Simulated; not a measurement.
# AgO: changes ranked by their effect on the pressure

```
CELL_PARAMETERS angstrom
0.00000 2.40800 2.40800
2.40800 0.00000 2.40800
2.40800 2.40800 0.00000
ATOMIC_POSITIONS crystal
Ag 0.00000 0.00000 0.00000
O 0.75000 0.75000 0.75000
```

Atoms are numbered in the order listed.

The geometry is COD entry 7109246, unchecked; take it as a test cell.

The calculation used DFT, PBE, all-electron LAPW, scalar-relativistic.

Numerical set-up: a Γ-centred 9×9×9 k mesh, Fermi–Dirac smearing of 0.02 eV, basis error target 0.5 meV/atom, no spin polarisation.

In this reference run the pressure is 18.0 GPa (positive in compression). Each change below is made alone, on the same k mesh, with fractional coordinates held unless an atom is moved; x, y and z are the Cartesian axes.

One change shifts the pressure by +0.9 GPa. Which?
A. volume scaled by 1.025
B. equal xy, yz and zx engineering shear strains of +3 %
C. z strained by -2 % at fixed volume
D. atom 2 (O) moved by (0.0000, 0.0000, 0.1200) Å
E. volume scaled by 0.975

D. The others give: equal xy, yz and zx engineering shear strains of +3 %, +0.4 GPa; volume scaled by 0.975, +4.6 GPa; z strained by -2 % at fixed volume, -0.1 GPa; volume scaled by 1.025, -4.1 GPa.

Timing: 6 timed runs behind this (inputs of 2 atoms) took 18 to 57 s of wall time each (median 29 s), on one thread (processor not recorded). The program was a development build.
